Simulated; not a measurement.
## Polymorphs of Cr₃B₄

The calculation used DFT PBE, scalar-relativistic, plane waves, PAW. All cells share a 420 eV cutoff and Γ-centred k meshes spaced at most about 0.3 Å⁻¹ (about 0.25 or finer for metals, 2π included). Cells run with spin keep no moment; the others have no spin polarisation.

The zero of energy is the elements' standard structures at the same level; no fitted shifts are applied.

These are static total energies at zero pressure. Larger cells and other orderings weren't all tried, so the list isn't exhaustive. A magnetic state wasn't ruled out in cells without spin, among them Immm.

Invented guesses and database cells were relaxed alike, and ends that match in structure were merged. ΔE counts from the first row. Coordination counts B atoms around Cr (those within 1.25 times the shortest such distance or 1.15 times the sum of covalent radii; a slash parts the counts of unlike sites). The ends were matched against large subsets of the Crystallography Open Database and the Materials Project, so a missing match doesn't prove that a structure is unreported.

```csv
#,reached from,type and space group,atoms,Å³/atom,coordination,ΔE (meV/atom),gap on mesh (eV),in databases
1,a cell as deposited in COD,Immm (No. 71),7,8.0,Cr 7/12,0,0.00,COD
2,a cell proposed by chemical analogy,R-3m (No. 166),7,8.3,Cr 6/12,118,0.00,no match
3,random cell,P6/mmm (No. 191),7,8.5,Cr 6/12,201,0.00,no match
4,Nb3S4 type (P-3m1),P-3m1 (No. 164),7,8.5,Cr 6/9,275,0.00,no match
```

The lowest: Space group Immm (No. 71), orthorhombic, a = 2.919 Å, b = 2.938 Å, c = 13.019 Å. Around Cr on a site of symmetry mm2 lie 7 B at 2.13–2.27 Å; Cr on a site of symmetry mmm has 12 B at 2.24–2.34 Å; B on its first site is surrounded by 2 B at 1.75 Å and 7 Cr at 2.15–2.34 Å; around B on its second site lie 3 B at 1.73–1.75 Å and 6 Cr at 2.13–2.24 Å. Its energy over the elements is −0.46 eV/atom. It is a structure that the Crystallography Open Database (COD) lists.

```cif
data_structure
_symmetry_space_group_name_H-M 'Immm'
_symmetry_Int_Tables_number 71
_cell_length_a 2.9186
_cell_length_b 2.9381
_cell_length_c 13.0190
_cell_angle_alpha 90.000
_cell_angle_beta 90.000
_cell_angle_gamma 90.000
_cell_volume 111.64
loop_
_atom_site_label
_atom_site_type_symbol
_atom_site_symmetry_multiplicity
_atom_site_Wyckoff_symbol
_atom_site_fract_x
_atom_site_fract_y
_atom_site_fract_z
_atom_site_occupancy
Cr1 Cr 4 i 0.00000 0.00000 0.81418 1
Cr2 Cr 2 d 0.00000 0.50000 0.00000 1
B1 B 4 i 0.00000 0.00000 0.64002 1
B2 B 4 j 0.00000 0.50000 0.56641 1
```

The second: Space group R-3m (No. 166), trigonal, a = 2.949 Å, c = 23.061 Å. Cr on a site of symmetry 3m is surrounded by 6 B at 2.15–2.17 Å; Cr on a site of symmetry -3m is surrounded by 12 B at 2.26–2.27 Å; B on its first site has 3 B at 1.70 Å and 6 Cr at 2.17–2.26 Å; B on its second site has 3 B at 1.70 Å and 6 Cr at 2.15–2.27 Å. Counting B atoms around Cr, the first has Cr 7/12 and the second has Cr 6/12. The first holds B–B chains (shortest 1.73 Å); the second holds B–B nets (shortest 1.70 Å). Cells relaxed within their symmetry can be saddle points.

```
CELL_PARAMETERS angstrom
1.47449 0.85130 7.68699
-1.47449 0.85130 7.68699
0.00000 -1.70259 7.68699
ATOMIC_POSITIONS crystal
Cr 0.12237 0.12237 0.12237
Cr 0.87763 0.87763 0.87763
Cr 0.00000 0.00000 0.00000
B 0.39763 0.39763 0.39763
B 0.73176 0.73176 0.73176
B 0.60237 0.60237 0.60237
B 0.26824 0.26824 0.26824
```

Some types were kept out of the candidates beforehand, so the set may lack a known form.
